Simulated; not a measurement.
Ti: equation of state with r2SCAN

Crystal: Ti.

```
CELL_PARAMETERS angstrom
-1.64100 1.64100 1.64100
1.64100 -1.64100 1.64100
1.64100 1.64100 -1.64100
ATOMIC_POSITIONS crystal
Ti 0.00000 0.00000 0.00000
```

This isn't the form of Ti at room conditions, which is hcp.

```yaml
Program: an electronic-structure code
Task: equation of state
Functional: r2SCAN
Potentials_or_basis: all-electron LAPW, scalar-relativistic
Basis_error_allowed: 0.001 eV/atom
k_mesh: 11 × 11 × 11
Occupations: fermi-dirac, width 0.05 eV
Spin: no spin polarisation
```

| Property | Result |
| --- | --- |
| Equilibrium volume | 17.22 Å³/atom |
| Bulk modulus | 110 GPa |
| Pressure derivative of the bulk modulus | 3.1 |

Energy against volume, from the lowest point:
| volume (Å³/atom) | energy (meV/atom) |
| --- | --- |
| 16.616 | 7.54 |
| 16.969 | 1.13 |
| 17.323 | 0.00 |
| 17.676 | 3.77 |
| 18.030 | 12.03 |
| 18.383 | 24.43 |
| 18.737 | 40.59 |

All runs of the series together: 15 s on 1 thread of Intel(R) Xeon(R) 6975P-C (Granite Rapids), with other jobs on the host.
